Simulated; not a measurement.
FeI2:

```
I Fe
1.0
     4.04000    0.00000    0.00000
    -2.02000    3.49874    0.00000
     0.00000    0.00000    6.75000
I Fe
2 1
Direct
  0.66667 0.33333 0.75000
  0.33333 0.66667 0.25000
  0.00000 0.00000 0.00000
```

Base run:

- Program: an electronic-structure code
- Functional: PBEsol
- Potentials or basis: all-electron LAPW, scalar-relativistic
- Cutoff: 203 eV (chosen from the basis error)
- Basis error allowed: 0.002 eV/atom
- k mesh: 8 × 8 × 4
- Occupations: fermi-dirac, width 0.05 eV
- Spin: collinear spin, ferromagnetic start
- Starting moments: [0.0, 0.0, 3.0] μB

Its results: pressure -3.7 GPa; net moment 4.00 μB per cell; site moments I +0.18; Fe +3.51 μB; largest force 0.759 eV/Å.

Problem. The run is repeated on the same cell with these changes: functional from PBEsol to LDA. What comes out?

Solution. Pressure -5.3 GPa; net moment 4.00 μB per cell; site moments I +0.20; Fe +3.47 μB; largest force 0.878 eV/Å.

LDA binds more tightly than PBEsol, so the same cell stands under less pressure.

Caveats: the cell's inner coordinates are idealised or old, which leaves forces on the atoms; this functional lacks dispersion, which binds the layers, so the pressure and a relaxed spacing across them are unreliable (some runs).

Wall-clock times with 3 atoms in the input: LDA band structure, 18 s; PBEsol band structure, 21 s. They ran on 4 threads of Intel Xeon Platinum 8259CL (Skylake/Cascade Lake). The times give a sense of scale, and aren't a controlled comparison. The hosts were shared, so the times are rough. The program was a development build.
